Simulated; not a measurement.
Settings compared: Mg$_{2}$Si

The input file (plane waves):

```yaml
crystal:
  lattice:
    - [0.0, 3.18263178, 3.18263178]
    - [3.18263178, 0.0, 3.18263178]
    - [3.18263178, 3.18263178, 0.0]
  atoms:
    - { symbol: Mg, position: [0.25, 0.25, 0.25] }
    - { symbol: Mg, position: [0.75, 0.75, 0.75] }
    - { symbol: Si, position: [0.0, 0.0, 0.0] }
  symmetry: { tolerance: 0.0003 }
kpoints:
  mp_grid: { grid: [5, 5, 5], shift: [0, 0, 0] }
magnetization:
  spin_polarized: false
scf:
  occupations: { method: fermi_dirac }
hamiltonian:
  pseudopotentials: { kind: paw }
  xc: r2scan
basis:
  ecutwfc: 500
output:
  forces: true
  stress: true
  eigenvalues: true
  write_density: true
  write_potential: true
  elf: true
  volumetric_format: npy
```

Launch command:

```bash
dft run input.yaml --threads 1 --pin off --max-ram 2560MiB --backend cpu --events-out ev --progress --plain --runs-dir out
```

Origin of the cell: a database entry, scaled a little.

The smearing width isn't typed, so it takes its default of 0.1 eV.

Output of this run (shortened):

```
SCF iter   1: F=—  HF=-4492.417366 eV  Δρ=6.62e-3  dr2=1.81e-2  dr2_τ=5.03e-3
SCF iter   2: F=—  HF=-4492.442798 eV  Δρ=2.08e-3  dr2=1.82e-3  dr2_τ=5.76e-5
SCF iter   3: F=—  HF=-4492.442962 eV  Δρ=6.92e-4  dr2=2.30e-4  dr2_τ=3.91e-6
SCF iter   4: F=—  HF=-4492.443040 eV  Δρ=1.08e-4  dr2=6.86e-6  dr2_τ=1.01e-7
SCF iter   5: F=—  HF=-4492.443043 eV  Δρ=7.61e-6  dr2=1.74e-8  dr2_τ=1.02e-9
SCF iter   6: F=-4492.443043 eV  HF=-4492.443043 eV  Δρ=1.12e-6  dr2=1.59e-9  dr2_τ=2.32e-11
SCF 1 converged in 6 iterations: F = -4492.443043 eV  dr2 = 1.59e-9
SCF converged after 6 iterations
Free energy (F): -4492.443043 eV
Harris-Foulkes:  -4492.443043 eV  (|F-HF|=8.77e-10)
Internal energy: -4492.440174 eV  (E = F + TS)
E sigma→0 (E₀):  -4492.441608 eV
Entropy (-TS):   -0.002869 eV (-0.956 meV/atom)
Fermi energy:    6.071661 eV
--- Per-component energies (eV) ---
  E_band       = -735.454331
  E_kinetic    = 189.858678
  E_local      = -3407.099037  (includes V_loc(G=0)·N_el)
  E_nonlocal   = 216.474201
  E_hartree    = 1237.511554
  E_xc         = -105.111104
  E_vxc        = -127.252559  (∫ρ·V_xc dr)
  E_paw        = -1112.117227  (= ΣΔE_a)
  E_vpaw       = -89.294599  (= ΣTr[D̂ρ^β])
  E_aug_tail   = 0.000001  (compensation charges beyond the density's cutoff)
  E_vtau       = 6.836443  (kinetic-family band-sum trace: ∫τ·v_τ [+ j·A + Jᵃ·Aᵃ] dr)
  E_ewald      = -1511.828391
  E_core_change = -0.128849  (= ΣΔE_core)
  E_smearing   = -0.002869  (= −TS)
  Σ components = -4492.443043   (vs F -4492.443043, Δ=0.00e0)
--- Forces (eV/Å), atoms counted from 1 ---
  atom   1  Mg     0.000000     0.000000     0.000000
  atom   2  Mg     0.000000    -0.000000     0.000000
  atom   3  Si    -0.000000     0.000000     0.000000
  max |Σ_I F_I| component: 1.11e-16 eV/Å
--- Stress (GPa, compression-positive) ---
       -0.738502       0.000000      -0.000000
        0.000000      -0.738502       0.000000
       -0.000000      -0.000000      -0.738502
  P = ⅓ Tr σ = -0.7385 GPa (-7.385 kbar)
```

The same input was run again with these changes:

1. `scf.occupations.width` default → 0.15; `scf.lower_state_search` default → light
2. `hamiltonian.pseudopotentials` { kind: paw } → { kind: nc, accuracy: standard }; `scf.occupations.method` fermi_dirac → cold; `scf.occupations.width` default → 0.025; `basis.ecutwfc` 500 → "22.0 Ry"
3. `hamiltonian.pseudopotentials` { kind: paw } → { kind: paw, source: jth }; `scf.occupations.method` fermi_dirac → tetrahedron
4. `crystal.atoms[0].symbol` Mg → Xx; `scf.max_iter` default → 100

```json
{"run": "base", "end": "converged", "SCF iterations": "6", "P (GPa)": "-0.74", "max force component (eV/Å)": "0.000", "gap on mesh (eV)": "–", "moment (μB)": "–", "ΔE(σ→0) (meV/atom)": "0"}
{"run": "1", "end": "converged", "SCF iterations": "6", "P (GPa)": "-0.74", "max force component (eV/Å)": "0.000", "gap on mesh (eV)": "–", "moment (μB)": "–", "ΔE(σ→0) (meV/atom)": "1.02"}
{"run": "2", "end": "converged", "SCF iterations": "9", "P (GPa)": "3.03", "max force component (eV/Å)": "0.000", "gap on mesh (eV)": "none", "moment (μB)": "–", "ΔE(σ→0) (meV/atom)": "–"}
{"run": "3", "end": "converged", "SCF iterations": "8", "P (GPa)": "-0.61", "max force component (eV/Å)": "0.000", "gap on mesh (eV)": "0.71", "moment (μB)": "–", "ΔE(σ→0) (meV/atom)": "–"}
{"run": "4", "end": "input refused", "SCF iterations": "0", "P (GPa)": "–", "max force component (eV/Å)": "–", "gap on mesh (eV)": "–", "moment (μB)": "–", "ΔE(σ→0) (meV/atom)": "–"}
```

Energies are compared only where functional, datasets, charge and starting cell are the same.

Not properties of the system: run 2 (too coarse or loose: `basis.ecutwfc` = "22.0 Ry").

Caveats of the base run: the k mesh is coarse if the cell is a metal.

Run 2: the cutoff lies below the datasets' advice; the norm-conserving files were made for PBE, not for this functional.
Run 3: forces and stress under tetrahedra may miss the slope of the energy; the cutoff lies below the datasets' advice.

Time of the base run: 2.1 s of wall time on 1 CPU thread(s) of a shared host, from the program's own first density.
